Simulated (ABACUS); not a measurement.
## SnP: equation of state with PBE

Crystal: SnP.

```
CELL_PARAMETERS angstrom
-1.92034 1.92034 3.03504
1.92034 -1.92034 3.03504
1.92034 1.92034 -3.03504
ATOMIC_POSITIONS crystal
Sn 0.00061 0.00061 0.00000
P 0.57139 0.57139 0.00000
```

The cell comes from a database or a generator and needn't be the stable form of this composition.

```
Program             : ABACUS 3.10.1
Task                : equation of state
Functional          : PBE
Potentials or basis : PseudoDojo NC SR 0.4.1 PBE standard
Cutoff              : 1361 eV
Density cutoff      : 5442 eV
Basis               : DZP LCAO (the cutoffs set its grid)
k mesh              : 10 × 10 × 10
Occupations         : fermi-dirac, width 0.05 eV
Spin                : no spin polarisation
```

- Equilibrium volume: 23.23 Å³/atom
- Bulk modulus at fixed shape and positions: 67 GPa
- Pressure derivative of the bulk modulus: 4.9

Energy against volume, from the lowest point:
```tsv
volume (Å³/atom)	energy (meV/atom)
21.042	52.44
21.489	31.80
21.937	16.80
22.385	6.85
22.832	1.42
23.280	0.00
23.728	2.15
```

All runs of the series together: 33 s on 4 threads of INTEL(R) XEON(R) PLATINUM 8581C CPU @ 2.10GHz (Emerald Rapids) (shared host).

Caveat: the atomic orbitals were generated for these runs and aren't a published set; the cell was scaled at fixed shape and fractional positions, which overstates the stiffness of a crystal with free parameters, most of all of layers and chains; the basis of atomic orbitals isn't converged, which shifts pressures, moduli and gaps.
